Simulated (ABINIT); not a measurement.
Crystal: ZrPbO3.

```
CELL_PARAMETERS angstrom
4.20893 0.00000 0.00000
0.00000 4.20893 0.00000
0.00000 0.00000 4.20893
ATOMIC_POSITIONS crystal
Pb 0.50000 0.50000 0.50000
Zr 0.00000 0.00000 0.00000
O 0.00000 0.50000 0.00000
O 0.00000 0.00000 0.50000
O 0.50000 0.00000 0.00000
```

The cell is a database's computed one.

Base run:

```yaml
Program: ABINIT 10.8.3 (patched build)
Functional: PBEsol
Potentials_or_basis: PseudoDojo NC SR PBEsol v0.4.1 standard
Cutoff: 1143 eV
k_mesh: 6 × 6 × 6
Occupations: fermi-dirac, width 0.05 eV
Spin: no spin polarisation
```

Its results: band gap on the k mesh 2.20 eV, indirect (least direct gap 2.34 eV); pressure -7.5 GPa.

Problem. After a change of settings the same cell gave: band gap on the k mesh 2.16 eV, indirect (least direct gap 2.32 eV); pressure -11.5 GPa. Which change was it?
A. potentials or basis from PseudoDojo NC SR PBEsol v0.4.1 standard to JTH PAW PBE v2.0; cutoff from 1143 eV to 626 eV
B. functional from PBEsol to r2SCAN; potentials or basis from PseudoDojo NC SR PBEsol v0.4.1 standard to JTH PAW PBE v2.0; cutoff from 1143 eV to 762 eV
C. functional from PBEsol to LDA; potentials or basis from PseudoDojo NC SR PBEsol v0.4.1 standard to JTH PAW LDA v2.0; cutoff from 1143 eV to 626 eV

Solution. C.

Caveats: spin-orbit coupling is left out, which as a rule narrows the gap of such compounds by several tenths of an eV.

Wall-clock times with 5 atoms in the input: PBEsol single point, 2.6 min; LDA band structure, 3.4 min; PBEsol band structure, 4.9 min; r2SCAN band structure, 18 min. They ran on one thread of AMD EPYC 7R43 (Zen 3) or Arm Neoverse V1. Launch command: `abinit run.abi > log 2>&1`. Each time covers all that its run computed. The hosts were shared, so the times are rough.
